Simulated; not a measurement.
Theory: DFT PBE, scalar-relativistic, plane waves, PAW. All cells share a 420 eV cutoff and Γ-centred k meshes spaced at most about 0.3 Å⁻¹ (about 0.25 or finer for metals, 2π included). No spin polarisation.

Temperature and zero-point effects are left out.

Two relaxed structures of NbP2:

A.

```xyz
6
Lattice="6.5890 0.0000 0.0000 0.0000 6.5890 0.0000 0.0000 0.0000 2.7869" Properties=species:S:1:pos:R:3 pbc="T T T"
Nb    3.2945    3.2945    0.0000
Nb    0.0000    0.0000    1.3934
P     4.9418    1.6473    0.6967
P     1.6473    4.9418    0.6967
P     1.6473    1.6473    2.0902
P     4.9418    4.9418    2.0902
```

B.

```xyz
6
Lattice="-1.6096 1.6096 9.3473 1.6096 -1.6096 9.3473 1.6096 1.6096 -9.3473" Properties=species:S:1:pos:R:3 pbc="T T T"
Nb    0.0000    0.0000    0.0000
Nb    0.0000    1.6096    4.6736
P     0.0000    0.0000    8.0405
P     1.6096    0.0000    3.3669
P     1.6096    0.0000    5.9804
P     0.0000    0.0000   10.6541
```

Problem. Which is lower in energy, and by how much?

Solution. B is lower, by 0.31 eV/atom. A has space group P4_2/nnm (No. 134), 20.2 Å³/atom and no gap on its mesh; B has space group I4_1/amd (No. 141), 16.1 Å³/atom and no gap. Counting P atoms around Nb (those within 1.25 times the shortest such distance or 1.15 times the sum of covalent radii), A has Nb 4 and B has Nb 8. The denser one is the lower, and pressure would at first widen the difference. In A, Nb is surrounded by 4 P at 2.43 Å, 2 Nb at 2.79 Å and 4 P at 3.13 Å; P has 2 Nb at 2.43 Å, 2 P at 2.79 Å and 2 Nb at 3.13 Å. In B, Nb has 8 P at 2.62 Å; P is surrounded by 3 P at 2.61 Å and 4 Nb at 2.62 Å. Both come from invented guesses. The lowest form computed isn't among them: it has space group C2/m (No. 12), 16.1 Å³/atom, is reached from a Materials Project cell and lies 0.44 eV/atom below the best shown.

Cells relaxed within their symmetry can be saddle points. Some candidate types were left out of the draw beforehand, so a known form may be missing.
